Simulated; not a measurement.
All-electron card of GdPd

```xyz
4
Lattice="1.8680 -5.2750 0.0000 1.8680 5.2750 0.0000 0.0000 0.0000 4.5480" Properties=species:S:1:pos:R:3 pbc="T T T"
Gd    1.8680   -3.7980    1.1370
Gd    1.8680    3.7980    3.4110
Pd    1.8680   -0.8968    1.1370
Pd    1.8680    0.8967    3.4110
```

Atom numbers follow the list: Gd1, Gd2, Pd3, Pd4.

The conventional cell has a = 3.736 Å, b = 10.550 Å, c = 4.548 Å, α = 90.00°, β = 90.00°, γ = 90.00°. Gd (atom 1) is surrounded by 7 Pd at 2.90 to 3.02 Å. Pd (atom 3) has 2 Pd at 2.90 Å and 7 Gd at 2.90 to 3.02 Å as nearest neighbours.

The cell is COD entry 1522695, as deposited and not checked against the literature; nothing was relaxed.

Semilocal functionals without a Hubbard term describe localised f shells poorly; where the shell is localised, the real material differs.

Other magnetic orders may lie lower; this is the state that the run reached.

No spin–orbit coupling, which matters for the heavy atoms here.

Levels of theory: DFT, PBE, all-electron LAPW, scalar-relativistic; DFT, PBE, PAW with the program's default frozen-core files, scalar-relativistic.

For LAPW: a Γ-centred 9×9×7 k mesh, Fermi–Dirac smearing of 0.05 eV, basis error target 1 meV/atom, spin-polarised from start moments Gd1 7, Gd2 7 μB. PAW takes a cutoff of 420 eV at this cell. The runs share mesh, smearing and spin set-up. Values come from LAPW unless marked.

```json
{
  "Pressure at this cell": "3.10 GPa",
  "Band gap": "none: bands cross the Fermi level, a metal",
  "Stress xx, yy, zz (compression positive)": "2.99, 3.36, 2.96 GPa",
  "Largest force": "0.142 eV/Å on Gd1",
  "Moment of the cell": "14.41 μB",
  "Moments in the spheres": "Gd1 7.04, Pd3 0.02 μB",
  "Density of states at the Fermi level (0.2 eV bin)": "3.39 states/eV per cell",
  "Löwdin charges (with 0.58 e of the cell spilling out of the atomic basis, so their sizes and signs hang on that basis)": "Gd1 -0.44, Pd3 0.74 e",
  "Bader charges (from the PAW run)": "Gd1 +1.35, Pd3 -1.35 e",
  "Volume per atom": "22.41 Å³"
}
```

Time and hardware: of two timed runs behind this (inputs of 4 atoms), the shorter took 90 s of wall time and the longer 5.9 min, on one thread (processor not recorded). The program was a development build.
